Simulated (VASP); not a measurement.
From an unnamed-code input to VASP: TlBr (strained database structure)

Unnamed-code input

```yaml
crystal:
  lattice:
    - [0.0, 3.3654126389, 3.3016900215]
    - [3.3654126389, 0.0, 3.3016900215]
    - [3.3654126389, 3.3654126389, 0.0]
  atoms:
    - { symbol: Tl, position: [0.0, 0.0, 0.0] }
    - { symbol: Br, position: [0.5, 0.5, 0.5] }
kpoints:
  mp_grid: { grid: [6, 6, 6] }
  band_path:
    path:
      - [0.0, 0.0, 0.0]
      - [0.5, 0.0, 0.5]
      - [0.625, 0.25, 0.625]
      - [0.375, 0.375, 0.75]
      - [0.5, 0.5, 0.5]
      - [0.5, 0.25, 0.75]
      - [0.0, 0.0, 0.5]
    npoints: 1
hamiltonian:
  xc: r2scan
scf:
  occupations: { method: fixed }
  n_extra_bands: 4
output:
  forces: true
  stress: true
  eigenvalues: true
```

Task: Which VASP files do the same job?

Result: 

INCAR

```
NSW = 0
ISIF = 2
METAGGA = R2SCAN
EDIFF = 1E-7
SIGMA = 0.01
LASPH = .TRUE.
LCHARG = .FALSE.
NELM = 120
PREC = Accurate
LWAVE = .FALSE.
ENCUT = 520
LREAL = .FALSE.
NBANDS = 17
ALGO = Normal
IBRION = -1
ISMEAR = 0
```

KPOINTS

```
KPOINTS created by Atomic Simulation Environment
0
Gamma
6 6 6
0 0 0
```

KPOINTS_OPT

```
special points
7
Reciprocal
0.0000000000 0.0000000000 0.0000000000 1
0.5000000000 0.0000000000 0.5000000000 1
0.6250000000 0.2500000000 0.6250000000 1
0.3750000000 0.3750000000 0.7500000000 1
0.5000000000 0.5000000000 0.5000000000 1
0.5000000000 0.2500000000 0.7500000000 1
0.0000000000 0.0000000000 0.5000000000 1
```

POSCAR

```
Tl Br
 1.0000000000000000
     0.0000000000000000    3.3654126389000001    3.3016900214999998
     3.3654126389000001    0.0000000000000000    3.3016900214999998
     3.3654126389000001    3.3654126389000001    0.0000000000000000
 Tl  Br
   1   1
Cartesian
  0.0000000000000000  0.0000000000000000  0.0000000000000000
  3.3654126388999996  3.3654126388999996  3.3016900214999994
```

VASP ran with the recommended PBE PAW datasets (20 valence electrons in the cell). Other inputs would serve too.

```tsv
	unnamed code	VASP
gap between bands v and c	2.51 eV	2.52 eV
least direct gap	2.51 eV	2.52 eV
pressure	0.0 GPa	0.0 GPa
```

The two codes use different PAW datasets and cutoffs. VASP's cell holds 20 valence electrons and the unnamed code's 20. The unnamed code's stress includes a Pulay correction; VASP's doesn't.

The r2SCAN single point behind this (2 atoms in its input) took 94 s (wall time) on one MPI rank of Intel Xeon Platinum 8488C. The command was `mpirun -np 1 vasp_std`. The host was shared with other jobs.
